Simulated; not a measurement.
TiRu: from λ and ω_log to T_c, calculated with an electronic-structure code

Space group Pm-3m (No. 221), 2 atoms in the cell of the first input below: a = 3.046 Å, b = 3.046 Å, c = 3.046 Å, α = 90.00°, β = 90.00°, γ = 90.00°.

The structure is a measured one, not always of the ambient phase, relaxed without spin–orbit coupling to zero pressure (pressure 0.0 GPa with this functional, without spin–orbit coupling). Functional: PBEsol.

Input:

```yaml
crystal:
  lattice:
    - [3.0462843057, 0.0, 0.0]
    - [0.0, 3.0462843057, 0.0]
    - [0.0, 0.0, 3.0462843057]
  atoms:
    - { symbol: Ti, position: [0.5, 0.5, 0.5] }
    - { symbol: Ru, position: [0.0, 0.0, 0.0] }
basis:
  ecutwfc: 420
  ecutrho_ratio: 4
kpoints:
  mp_grid: { grid: [12, 12, 12] }
hamiltonian:
  xc: pbesol
scf:
  occupations: { method: methfessel_paxton, width: 0.2 }
output: {}
phonons:
  supercell: [2, 2, 2]
  qpath:
    path:
      - [[0.0, 0.0, 0.0], [0.0, 0.5, 0.0], [0.5, 0.5, 0.0], [0.0, 0.0, 0.0], [0.5, 0.5, 0.5], [0.0, 0.5, 0.0]]
      - [[0.5, 0.5, 0.5], [0.5, 0.5, 0.0]]
    npoints: 6
  electrical_resistivity: { mesh: [24, 24, 24], temperatures: [50, 100, 200, 300, 500] }
  superconductivity: { mesh: [24, 24, 24], eliashberg_equations: false }
```

```bash
dft run input.yaml --threads 8 --pin off --max-ram 15360MiB --backend cpu --events-out ev --progress --plain --runs-dir out
```

Time: 43 s on 8 threads of Intel(R) Xeon(R) Platinum 8488C (Sapphire Rapids) (shared host), peak memory 2.6 GiB.

On the finest mesh λ = 0.1384, ω_log = 26.252 meV, N(E_F) = 0.255 states per eV, spin and cell. λ by mesh: 24×24×24 0.138, 12×12×12 0.139, 6×6×6 0.150.

Question: What T_c does McMillan's formula in the Allen–Dynes form give for μ* = 0.10?

Answer: T_c = (ω_log/1.2) exp[−1.04(1+λ)/(λ − μ*(1+0.62λ))] = (304.64 K/1.2) × exp(−1.1839/0.0298) = a value under 10^-14 K, that is no superconductivity at this level.

Caveats: small supercell, couplings not converged in it.

TiRu comes out as a very weakly coupled metal: λ = 0.1384 barely exceeds the effective Coulomb repulsion, so the exponent in the T_c formula becomes very large. In this regime the exact T_c carries no meaning, only its being negligible. The choice of μ* is not decisive, since even without Coulomb repulsion this λ would put T_c far below liquid-helium temperature. The phonon scale is not what limits pairing either, as ω_log is fairly high.

The main reason is probably the low density of states at the Fermi level. With its average valence electron count, an ordered CsCl-type compound of a group 4 and a group 8 metal fills the bonding d states and places the Fermi level near the pseudogap below the antibonding ones. Few electrons are then available for pairing, while the strong d–d bonding stiffens the lattice, which also tends to lower λ. The result applies to the ordered stoichiometric compound; antisite disorder or a shifted composition could move the Fermi level out of the pseudogap and strengthen the coupling.
